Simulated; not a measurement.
Runs of the program on MgSe. It takes space group F-43m (No. 216, cubic). The conventional cell has a = 5.938 Å, b = 5.938 Å, c = 5.938 Å, α = 90.00°, β = 90.00°, γ = 90.00°. Se (site symmetry -43m) has 4 Mg at 2.57 Å as nearest neighbours. Mg (site symmetry -43m) has 4 Se at 2.57 Å as nearest neighbours. The cell comes from a database or a generator and needn't be the stable form of this composition.

| task | level | potentials or basis | k mesh | cutoff (eV) | smearing | basis error allowed | mesh quality | gap on the mesh (eV) | pressure (GPa) |
| --- | --- | --- | --- | --- | --- | --- | --- | --- | --- |
| single point | PBE0 | all-electron PAW datasets made for the crystal | 4 × 4 × 4 | 250 | fermi-dirac 0.05 eV | - | coarse | (b) | - |
| density of states | r2SCAN+D3(BJ) | all-electron LAPW, scalar-relativistic | 8 × 8 × 8 | 226 | tetrahedron | 0.001 eV/atom | not flagged | 3.36 | -0.6 |
| single point | PBE0 | all-electron PAW datasets made for the crystal | 6 × 6 × 6 | 250 | fermi-dirac 0.05 eV | - | not flagged | (a) | - |
| band structure | PBEsol | all-electron LAPW, scalar-relativistic | 8 × 8 × 8 | 226 | fermi-dirac 0.05 eV | 0.001 eV/atom | not flagged | 2.52 | 0.0 |

Alike in all rows: no spin polarisation; cell as given.

Question: Fill in the values left out.

Answer: (a) 4.29; (b) 4.32.

Caveats: some runs use coarse meshes; the program warned that the printed levels may be off, so bands, gaps and densities of states are rough (some runs).

A k mesh can miss the band edges, and the runs leave out spin-orbit coupling on Se.

Not every run made on this cell is shown here.

Run times: 4 timed runs behind this (inputs of 2 atoms) needed 9.9 s to 2.7 min of wall time each, on one thread of AMD EPYC 7R43 (Zen 3) or Intel Xeon at 2.7 GHz. For example: PBEsol band structure, 14 s; PBE0 single point (2 runs), 23 s to 2.7 min each. The times give a sense of scale, and aren't a controlled comparison. The hosts were shared with other jobs. The program was a development build.
